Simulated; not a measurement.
Input and output for CdAu: DFT, PBEsol, all-electron PAW with datasets made for the crystal, scalar-relativistic. This run: the series' base cell.

The base volume is that of a database entry, so it needn't be at zero pressure; the structure needn't be the stable phase, at rest or compressed.

Command: `dft run input.yaml --threads 1 --pin off --max-ram 2048MiB --backend cpu --events-out ev --progress --plain --runs-dir out` It took 8.7 s on 1 thread of Intel(R) Xeon(R) Platinum 8259CL CPU @ 2.50GHz (Skylake/Cascade Lake), on a shared host, peak memory 0.53 GiB.

```yaml
crystal:
  lattice:
    - [3.36095728, 0.0, 0.0]
    - [0.0, 3.36095728, 0.0]
    - [0.0, 0.0, 3.36095728]
  atoms:
    - { symbol: Cd, position: [0.0, 0.0, 0.0] }
    - { symbol: Au, position: [0.5, 0.5, 0.5] }
kpoints:
  mp_grid: { grid: [11, 11, 11] }
scf:
  occupations: { method: fermi_dirac, width: 0.05 }
hamiltonian:
  xc: pbesol
  pseudopotentials: { kind: all_electron, datasets: crystal }
output:
  forces: true
  stress: true
  eigenvalues: true
  efg: { contact_densities: true }
```

Output:

```
hamiltonian.pseudopotentials.datasets: crystal makes datasets for this crystal and solves the spheres of its atoms anew in each pass: cutoff 260.0 eV, the density's 1040.0 eV; for an error of 0.50 meV an atom under PBE, 1.0 meV for the cell; an energy difference from a run of another recipe may be off by several times the error for the cell, under r2SCAN by more, where some 0.1 meV an atom stays at smaller errors; Cd in spheres of 1.376 Å, 12 of its electrons in bands; Au in spheres of 1.376 Å, 11 of its electrons in bands, 8 on its site; only band paths and densities of states list, in semicore columns, the levels of the semicore shells that are solved separately: 5s of Au, 5p of Au
Cd, Au: output.efg is read without spin–orbit coupling, which moves field gradients at and beside such atoms by some per cent and up to a factor of two; PAW files take it under magnetization.noncollinear and magnetization.spin_orbit
Engine: dft
Pseudopotentials: kind: all_electron
Pseudopotential: Cd, paw, valence charge 12, recommended cutoff 260 eV (normal), crystal/all_electron/pbesol/scalar/gaussian/Cd, Koelling and Harmon's equation, gaussian nucleus
Pseudopotential: Au, paw, valence charge 19, recommended cutoff 260 eV (normal), crystal/all_electron/pbesol/scalar/gaussian/Au, Koelling and Harmon's equation, gaussian nucleus
Functional definition: PBEsol
  exchange = pbesol_x
  correlation = pbesol_c
Crystal: 2 atoms, lattice volume = 37.965 Å³
Basis set: ecut = 260 eV, 365 PW (Γ), exchange–correlation on 36×36×36 points (8 copies of the dense FFT grid, shifted against one another)
Bands: 16, of which v1, the nominal top of the filled ones, is band 12 counted from 1 (11 counted from 0)
Symmetry: 48 space group operations
Space group: Pm-3m (ITA 221), of the structure as read, at distance tolerance 3.4e-5 Å
k-points: 56 of 1331
Non-local potential: Cd, projectors of the file, l = 0: 1, l = 1: 1, l = 2: 2
Non-local potential: Au, projectors of the file, l = 0: 1, l = 1: 1, l = 2: 2
PAW form: soft (Blöchl's): semilocal exchange-correlation on the pseudo side does not see the compensation charge
PAW one-centre angular grid: Cd, 590 points (default); XC on its mesh's 1869 points in the sphere
PAW one-centre angular grid: Au, 590 points (default); XC on its mesh's 1815 points in the sphere
Initial density: superposition of atomic densities (neutral atoms: chi_scale 0, normalization atom)
Initial wavefunctions: pseudopotential atomic-orbital guess
Functional: x = pbesol(κ = 0.804, μ = 0.12345679012345678), c = pbesol(β = 0.046)
iter 1 solved again at ethr=7.98e-3 eV; its pass at ethr=1.00e-1 eV (dr2=1.84e0 eV) is discarded
SCF iter   1: F=—  HF=-669248.542616 eV  |F-HF|=—  |Δ(HF+E_count)|=         —  Δρ=6.67e-2  dr2=1.87e0  ethr=7.98e-3  ⟨swp⟩=2.6  Hψ=5046  notcnv=0
preconditioner: auto → none  [metal: Δε(μ)=0.077 eV  Ē_g=12.003 eV  σ=0.050 eV  W_gap=0.35  n_scr=6 (ndim 8)  ℏωp=28.9 eV  f_vac=0.000  D(μ)=0.62/eV (n_scr^D=0)  sad-step TF]
SCF iter   2: F=—  HF=-669248.262638 eV  |F-HF|=—  |Δ(HF+E_count)|=   2.80e-1  Δρ=3.51e-2  dr2=5.31e-1  ethr=7.98e-3  ⟨swp⟩=2.3  Hψ=1809  notcnv=0
iter 3 solved again at ethr=9.62e-5 eV; its pass at ethr=2.31e-3 eV (dr2=2.21e-2 eV) is discarded
SCF iter   3: F=—  HF=-669248.073866 eV  |F-HF|=—  |Δ(HF+E_count)|=   1.89e-1  Δρ=8.40e-3  dr2=2.21e-2  ethr=9.62e-5  ⟨swp⟩=2.2  Hψ=4310  notcnv=0  defer=2
SCF iter   4: F=—  HF=-669248.091380 eV  |F-HF|=—  |Δ(HF+E_count)|=   1.75e-2  Δρ=2.32e-3  dr2=1.72e-3  ethr=9.62e-5  ⟨swp⟩=3.2  Hψ=1980  notcnv=0
SCF iter   5: F=—  HF=-669248.094224 eV  |F-HF|=—  |Δ(HF+E_count)|=   2.84e-3  Δρ=2.96e-4  dr2=2.99e-5  ethr=7.48e-6  ⟨swp⟩=3.0  Hψ=1703  notcnv=0
SCF iter   6: F=—  HF=-669248.094244 eV  |F-HF|=—  |Δ(HF+E_count)|=   2.00e-5  Δρ=3.47e-4  dr2=7.04e-5  ethr=1.30e-7  ⟨swp⟩=3.0  Hψ=2777  notcnv=0  defer=1
SCF iter   7: F=—  HF=-669248.094220 eV  |F-HF|=—  |Δ(HF+E_count)|=   2.39e-5  Δρ=1.25e-5  dr2=5.07e-8  ethr=1.30e-7  ⟨swp⟩=3.0  Hψ=2141  notcnv=0
SCF iter   8: F=-669248.094220 eV  HF=-669248.094220 eV  |F-HF|=3.61e-9  |Δ(HF+E_count)|=   7.74e-8  Δρ=3.24e-6  dr2=3.62e-9  ethr=2.20e-10  ⟨swp⟩=3.0  Hψ=2093  notcnv=0
SCF 1 converged in 8 iterations: F = -669248.094229 eV  dr2 = 3.62e-9
  Residual-converged pass: ⟨swp⟩=2.9  Hψ=1582  notcnv=0  max |occ|·‖R‖ = 5.3e-6 eV (tolerance 5.3e-6 eV)  dr2=3.59e-9  dr2_onsite=2.08e-9  max |Δocc| = 6.5e-11
  greatest PAW one-centre occupation: 0.963 electrons in one spin orbital (limit 2), on the Cd atom at site 0 (counted from 0), in its partial waves of l = 2
SCF converged after 8 iterations
Free energy (F): -669248.094229 eV
Harris-Foulkes:  -669248.094229 eV  (|F-HF|=3.61e-9)
Internal energy: -669248.090604 eV  (E = F + TS)
E sigma→0 (E₀):  -669248.092416 eV
Entropy (-TS):   -0.003624 eV (-1.812 meV/atom)
Past the cutoff: the bands carry plane waves up to 1.75 times it, of which those up to 1.5 times it add -0.000472 eV an atom, each by itself; the spheres take 0.000527 eV an atom off the energy for waves past 1.75 times it
By the cutoff:   a pressure is off by up to 0.010 GPa (1.2 times the spheres' own share and the shells' term, over an atom's volume, and 0.004 GPa: a bound that held against runs at twice the plane waves)
Past the cutoffs: a stress includes 0.0013 GPa for waves and charges beyond them, in addition to the slope of what the spheres take
In the spheres:  the bands' charges fall short by 2.4e-6 e at most (sound up to 1e-3), those of shells solved beside the bands by 3.8e-7 e (sound up to 5e-4)
Fermi energy:    20.081277 eV
--- Per-component energies (eV) ---
  E_band       = 319.641142
  E_kinetic    = 289.998252
  E_local      = -2276.825512  (includes V_loc(G=0)·N_el)
  E_nonlocal   = 550.819052
  E_hartree    = 1169.966520
  E_xc         = -125.802181
  E_vxc        = -144.929164  (∫ρ·V_xc dr)
  E_paw        = -673562.361810  (= ΣΔE_a)
  E_vpaw       = -8998.240781  (= ΣTr[D̂ρ^β])
  E_ewald      = -3852.774649
  E_smearing   = -0.003624  (= −TS)
  E_closure    = 8558.889723  (closes the sum)
  Σ components = -669248.094229   (vs F -669248.094229, Δ=0.00e0)
  The terms above E_closure are by the made datasets' own strengths, without shells solved beside the bands.
--- Forces (eV/Å), atoms counted from 1 ---
  atom   1  Cd    -0.00000000     0.00000000    -0.00000000
  atom   2  Au     0.00000000    -0.00000000     0.00000000
  max |Σ_I F_I| component: 1.06e-29 eV/Å
--- Stress (GPa, compression-positive) ---
       -4.026684       0.000000      -0.000000
        0.000000      -4.026684      -0.000000
       -0.000000      -0.000000      -4.026684
  P = ⅓ Tr σ = -4.0267 GPa (-40.267 kbar)
  It holds what live shells' own plane waves past their cutoff add
--- PAW observables at the nuclei: V_zz in 10²¹ V/m², potentials from the cell's mean, atoms counted from 1 ---
  atom   1  Cd V_zz =    +0.000000   η = 0.0000   by run symmetry: forbidden
            electrostatic potential = -7712.958866 V   contact ρ = 1034356.212254 e/Å³
  atom   2  Au V_zz =    +0.000000   η = 0.0000   by run symmetry: forbidden
            electrostatic potential = -16454.778977 V   contact ρ = 13054226.339444 e/Å³
--- Band table (eV; the first three rows and the last of 56) ---
  k-point 0: bands = ["10.6676", "10.8433", "10.8433", "11.5365", "11.5365", "11.5365", "15.3145", "15.3145", "16.5735", "16.5735", "16.5735", "24.8506", "24.8506", "24.8506"]
  k-point 1: bands = ["10.7948", "10.8624", "10.8918", "11.5276", "11.5276", "11.5470", "15.2930", "15.3501", "16.4870", "16.4870", "16.5573", "23.7858", "25.1059", "25.1059"]
  k-point 2: bands = ["10.9146", "10.9776", "11.2169", "11.5038", "11.5038", "11.5755", "15.2341", "15.4446", "16.2693", "16.2693", "16.5135", "21.9440", "25.8281", "25.8281"]
  k-point 55: bands = ["11.0645", "11.0920", "11.0920", "11.9169", "11.9169", "14.5610", "14.6304", "14.6304", "16.9488", "16.9488", "21.4346", "22.2183", "23.6844", "23.7741"]
```

Next run (volume at 0.45 of the series' base cell), as changes to the input before:

```diff
   lattice:
-    - [3.36095728, 0.0, 0.0]
-    - [0.0, 3.36095728, 0.0]
-    - [0.0, 0.0, 3.36095728]
+    - [2.5755332655, 0.0, 0.0]
+    - [0.0, 2.5755332655, 0.0]
+    - [0.0, 0.0, 2.5755332655]
   atoms:
```

Results part of the output:

```
SCF 1 converged in 8 iterations: F = -669228.844236 eV  dr2 = 2.86e-8
  Residual-converged pass: ⟨swp⟩=3.1  Hψ=3287  notcnv=0  max |occ|·‖R‖ = 5.2e-6 eV (tolerance 5.3e-6 eV)  dr2=3.05e-8  dr2_onsite=3.51e-8  max |Δocc| = 4.4e-11
  greatest PAW one-centre occupation: 1.000 electrons in one spin orbital (limit 2), on the Au atom at site 1 (counted from 0), in its partial waves of l = 0
SCF converged after 8 iterations
Free energy (F): -669228.844236 eV
Harris-Foulkes:  -669228.844236 eV  (|F-HF|=2.25e-8)
Internal energy: -669228.841633 eV  (E = F + TS)
E sigma→0 (E₀):  -669228.842934 eV
Entropy (-TS):   -0.002603 eV (-1.302 meV/atom)
Past the cutoff: the bands carry plane waves up to 1.75 times it, of which those up to 1.5 times it add -0.000202 eV an atom, each by itself; the spheres take 0.000297 eV an atom off the energy for waves past 1.75 times it
By the cutoff:   a pressure is off by up to 0.011 GPa (1.2 times the spheres' own share and the shells' term, over an atom's volume, and 0.004 GPa: a bound that held against runs at twice the plane waves)
Past the cutoffs: a stress includes 0.0034 GPa for waves and charges beyond them, in addition to the slope of what the spheres take
In the spheres:  the bands' charges fall short by 6.4e-7 e at most (sound up to 1e-3), those of shells solved beside the bands by 1.1e-8 e (sound up to 5e-4)
Fermi energy:    53.276634 eV
--- Per-component energies (eV) ---
  E_band       = 557.459263
  E_kinetic    = 1118.910471
  E_local      = -7163.332107  (includes V_loc(G=0)·N_el)
  E_nonlocal   = 493.858244
  E_hartree    = 3986.154394
  E_xc         = -327.982489
  E_vxc        = -425.567109  (∫ρ·V_xc dr)
  E_paw        = -683297.906350  (= ΣΔE_a)
  E_vpaw       = -32169.471724  (= ΣTr[D̂ρ^β])
  E_ewald      = -14769.276043
  E_smearing   = -0.002603  (= −TS)
  E_closure    = 30730.732248  (closes the sum)
  Σ components = -669228.844236   (vs F -669228.844236, Δ=0.00e0)
  The terms above E_closure are by the made datasets' own strengths, without shells solved beside the bands.
--- Forces (eV/Å), atoms counted from 1 ---
  atom   1  Cd    -0.00000000     0.00000000     0.00000000
  atom   2  Au     0.00000000    -0.00000000    -0.00000000
  max |Σ_I F_I| component: 2.66e-29 eV/Å
--- Stress (GPa, compression-positive) ---
      688.149658      -0.000000       0.000000
        0.000000     688.149658       0.000000
        0.000000       0.000000     688.149658
  P = ⅓ Tr σ = 688.1497 GPa (6881.497 kbar)
  It holds what live shells' own plane waves past their cutoff add
--- PAW observables at the nuclei: V_zz in 10²¹ V/m², potentials from the cell's mean, atoms counted from 1 ---
  atom   1  Cd V_zz =    +0.000000   η = 0.0000   by run symmetry: forbidden
            electrostatic potential = -7742.531812 V   contact ρ = 1034432.931440 e/Å³
  atom   2  Au V_zz =    +0.000000   η = 0.0000   by run symmetry: forbidden
            electrostatic potential = -16484.301823 V   contact ρ = 13054537.618409 e/Å³
--- Band table (eV; the first three rows and the last of 56) ---
  k-point 0: bands = ["-57.7086", "-54.7041", "-15.9707", "-15.9707", "-15.9707", "-9.2149", "-9.2149", "-9.2149", "32.5646", "33.2974", "33.2974", "37.7847", "37.7847", "37.7847", "42.8858", "42.8858", "46.7965", "46.7965", "46.7965", "57.6535", "57.6535"]
  k-point 1: bands = ["-57.7048", "-54.7047", "-15.9857", "-15.9648", "-15.9648", "-9.2619", "-9.2189", "-9.2189", "32.8486", "33.4236", "33.5326", "37.7797", "37.7797", "37.8706", "42.6184", "42.9976", "46.2459", "46.2459", "46.6220", "56.7732", "58.5030"]
  k-point 2: bands = ["-57.6946", "-54.7063", "-16.0259", "-15.9490", "-15.9490", "-9.3871", "-9.2297", "-9.2297", "33.6506", "33.7952", "34.1916", "37.7816", "37.7816", "38.1160", "41.8811", "43.3183", "44.9982", "44.9982", "46.1442", "54.7151", "60.6325"]
  k-point 55: bands = ["-57.6100", "-54.6695", "-16.1261", "-16.1198", "-16.1198", "-9.6996", "-9.6996", "-9.6885", "36.1899", "36.4936", "36.4936", "38.4511", "38.4511", "38.7553", "40.9080", "40.9080", "46.8879", "46.8879", "56.3865", "57.5146", "58.4794"]
```

Spin–orbit coupling is left out, which matters for the heavy atoms.
